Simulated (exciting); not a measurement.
# NbRh: density of states with PBEsol

Crystal: NbRh.

```
CELL_PARAMETERS angstrom
2.84200 0.00000 0.00000
0.00000 2.84200 0.00000
0.00000 0.00000 3.80900
ATOMIC_POSITIONS crystal
Rh 0.50000 0.50000 0.50000
Nb 0.00000 0.00000 0.00000
```

```json
{
 "Program": "exciting sodium",
 "Task": "density of states",
 "Functional": "PBEsol",
 "Potentials or basis": "all-electron LAPW+lo, shipped species files, valence relativity iora*",
 "rgkmax": "8",
 "k mesh": "9 × 9 × 7",
 "Occupations": "gaussian, width 0.05 eV",
 "Spin": "spin-orbit coupling, no magnetisation",
 "outputlevel": "normal",
 "DOS window about the Fermi level (Ha)": "[-0.3, 0.3] Ha",
 "gmaxvr (cutoff of density and potential)": "14 1/bohr",
 "lmaxapw (and lmaxmat)": "10",
 "lmaxvr": "8",
 "nempty": "54",
 "Valence relativity": "iora*",
 "epsengy": "1e-05 Ha",
 "epspot": "1e-05 Ha",
 "maxscl": "60",
 "Muffin-tin radii": "Rh 2.3, Nb 2.3 bohr"
}
```

- Band gap on the k mesh: none (metal or under the smearing width)
- All electrons inside the program's atomic spheres: Rh 43.26; Nb 38.40 (radii Rh 2.3, Nb 2.3 bohr)

Levels at points of the mesh, in eV from the Fermi level:
```
           k point  band 26  band 27  band 28  band 29  band 30  band 31  band 32  band 33  band 34  band 35
(0.00, 0.00, 0.00)    -2.20    -0.95    -0.95    -0.64    -0.64     1.24     1.24     4.16     4.16     4.26
```

States per cell in windows of 1 eV (zero at the Fermi level; states under -8 eV left out):
| from (eV) | total | Rh1 d | Nb2 d | Rh1 p | Nb2 p | Rh1 s | Nb2 s |
| --- | --- | --- | --- | --- | --- | --- | --- |
| -8.0 | 0.00 | 0.00 | 0.00 | 0.00 | 0.00 | 0.00 | 0.00 |
| -7.0 | 0.10 | 0.00 | 0.00 | 0.00 | 0.00 | 0.02 | 0.01 |
| -6.0 | 0.57 | 0.12 | 0.06 | 0.01 | 0.01 | 0.07 | 0.03 |
| -5.0 | 3.23 | 1.38 | 0.42 | 0.04 | 0.04 | 0.13 | 0.09 |
| -4.0 | 2.64 | 1.44 | 0.31 | 0.04 | 0.04 | 0.03 | 0.02 |
| -3.0 | 3.00 | 1.86 | 0.33 | 0.04 | 0.05 | 0.04 | 0.01 |
| -2.0 | 2.24 | 1.19 | 0.35 | 0.07 | 0.03 | 0.03 | 0.02 |
| -1.0 | 2.18 | 0.69 | 0.73 | 0.08 | 0.04 | 0.01 | 0.02 |
| 0.0 | 1.44 | 0.42 | 0.57 | 0.05 | 0.03 | 0.01 | 0.01 |
| 1.0 | 2.04 | 0.61 | 0.92 | 0.04 | 0.03 | 0.01 | 0.01 |
| 2.0 | 1.59 | 0.28 | 0.89 | 0.03 | 0.03 | 0.01 | 0.01 |
| 3.0 | 2.00 | 0.37 | 1.23 | 0.03 | 0.03 | 0.01 | 0.01 |
| 4.0 | 0.83 | 0.15 | 0.46 | 0.02 | 0.02 | 0.00 | 0.01 |
| 5.0 | 0.47 | 0.08 | 0.22 | 0.02 | 0.02 | 0.00 | 0.01 |
| 6.0 | 0.49 | 0.06 | 0.21 | 0.04 | 0.03 | 0.01 | 0.01 |
| 7.0 | 0.70 | 0.06 | 0.27 | 0.06 | 0.03 | 0.02 | 0.02 |

Run time: 6.5 min on 1 thread of Arm Neoverse V1, on a shared host, peak memory 0.15 GiB.

Caveat: total energies with spin-orbit coupling aren't reliable in this program, so none is listed and the log's shouldn't be used.
